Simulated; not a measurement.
The system is Mo2C.

```xyz
3
Lattice="3.0560 0.0000 0.0000 -1.5280 2.6466 0.0000 0.0000 0.0000 4.6390" Properties=species:S:1:pos:R:3 pbc="T T T"
Mo    1.5280    0.8822    3.4803
Mo    0.0000    1.7644    1.1587
C     0.0000    0.0000    2.3195
```

The cell comes from a database or a generator and needn't be the stable form of this composition.

```yaml
Program: an electronic-structure code
Task: relaxation of cell and atoms
Functional: RPBE
Potentials_or_basis: built-in PAW
Cutoff: "420 eV (not typed: the program's choice for these potentials)"
k_mesh: 10 × 10 × 6
Occupations: fermi-dirac, width 0.05 eV
Spin: no spin polarisation
```

At the start: volume 12.51 Å³/atom.

Q: How do energy, volume and symmetry change on relaxing?

A: It ends after 5 steps and the volume is 12.75 Å³/atom (+1.9 %); space group P-3m1 (No. 164, to 0.05 Å).

The path:
```
step  energy change (eV)  largest force (eV/Å)  volume (Å³)
   1              0.0000                0.1213        37.52
   2             -0.0123                0.1154        38.29
   3             -0.0128                0.0097        38.26
   4             -0.0129                0.0001        38.24
   5             -0.0137                0.0001        38.24
```

Final structure:
```cif
data_structure
_symmetry_space_group_name_H-M 'P 1'
_symmetry_Int_Tables_number 1
_cell_length_a 3.0670
_cell_length_b 3.0670
_cell_length_c 4.6948
_cell_angle_alpha 90.000
_cell_angle_beta 90.000
_cell_angle_gamma 120.000
_cell_volume 38.24
loop_
_atom_site_label
_atom_site_type_symbol
_atom_site_fract_x
_atom_site_fract_y
_atom_site_fract_z
_atom_site_occupancy
Mo1 Mo 0.66667 0.33333 0.74982 1
Mo2 Mo 0.33333 0.66667 0.25018 1
C1 C 0.00000 0.00000 0.50000 1
```

Caveat: the plane-wave basis is chosen anew once the cell has moved, so the energies of steps on either side of that aren't comparable; the PAW data sets come from PBE, with cores solved anew for the run's functional, which leaves a small shift of forces and pressure.

The RPBE cell relaxation behind this (3 atoms in its input) took 5.2 s on 2 threads of Intel Xeon 6975P-C (Granite Rapids), with a peak memory of 0.43 GiB. Command: `dft run input.yaml --threads 2 --pin off --max-ram 5632MiB --backend cpu --events-out ev --progress --plain --runs-dir out`. The host was shared with other jobs. The program was a development build.
